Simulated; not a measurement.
# BiAsO₄ — 17O NMR of the central transition

Cell: a structure deposited in the COD.

```cif
data_BiAsO4
_symmetry_space_group_name_H-M 'P2_1/c'
_symmetry_Int_Tables_number 14
_cell_length_a 6.7320
_cell_length_b 7.1590
_cell_length_c 8.3017
_cell_angle_alpha 90.000
_cell_angle_beta 126.776
_cell_angle_gamma 90.000
loop_
_atom_site_label
_atom_site_type_symbol
_atom_site_symmetry_multiplicity
_atom_site_Wyckoff_symbol
_atom_site_fract_x
_atom_site_fract_y
_atom_site_fract_z
Bi Bi 4 e 0.8025 0.1337 0.7184
As As 4 e 0.3135 0.1625 0.7011
O9 O 4 e 0.1661 0.0011 0.7382
O13 O 4 e 0.1321 0.3536 0.6130
O17 O 4 e 0.3587 0.1025 0.5269
O21 O 4 e 0.6109 0.2074 0.8910
```

One atom of each set is listed.

Computed with an electronic-structure code: DFT, PBE, plane waves and PAW, scalar-relativistic, 420 eV cutoff, Γ-centred 4×3×4 k-points, Fermi–Dirac smearing 0.02 eV.

17O has I = 5/2 and Q = -25.58 mb (Pyykkö 2018); at 28.2 T its Larmor frequency is ν₀ = 162.8 MHz. Only the quadrupole interaction is simulated: positions count from each site's isotropic chemical shift, and J coupling is left out, as are shift anisotropy and dipolar coupling, which fast spinning averages.

Task: What does the 17O spectrum (fast magic-angle spinning) show for each site?

Result: 

| site | first shell | C_Q (MHz) | η | P_Q (MHz) | δ_QIS (ppm) | breadth (kHz) |
| --- | --- | --- | --- | --- | --- | --- |
| O9 | 1 As at 1.67 Å; also 2 Bi at 2.54–2.65 Å | -7.83 | 0.41 | 8.04 | -14.6 | 5.52 |
| O13 | 1 As at 1.68 Å; also 3 Bi at 2.33–3.24 Å | -7.00 | 0.62 | 7.44 | -12.5 | 4.71 |
| O17 | 1 As at 1.70 Å; also 2 Bi at 2.35–2.41 Å | -6.47 | 0.61 | 6.86 | -10.7 | 4.01 |
| O21 | 1 As at 1.68 Å; also 2 Bi at 2.48–2.49 Å | -7.45 | 0.55 | 7.82 | -13.8 | 5.23 |

δ_QIS = −(ν_Q²/30ν₀²)[I(I+1) − 3/4](1 + η²/3) × 10⁶ ppm with ν_Q = 3|C_Q|/[2I(2I−1)]; it falls as 1/B₀² in ppm, and the breadth as 1/B₀ in kHz.

At O9, O13, O17 and O21 V_zz points along its bond to As (within 6°) in each case.

The calculated pressure of 8 GPa (PBE) comes partly from the unrelaxed atoms: it is 4.5 GPa once they are relaxed in the same cell. The largest force is 1.0 eV/Å, so the atoms aren't at the calculated equilibrium and relaxing them would move these values.

The run took 71 s of wall time (71 s of CPU time) and 1 GiB at its peak, on 1 thread of Arm Neoverse V2 (aarch64; 8 cores open to the job, memory cap 3.0 GiB, no GPU), a shared host with a load of 0.3 a core.
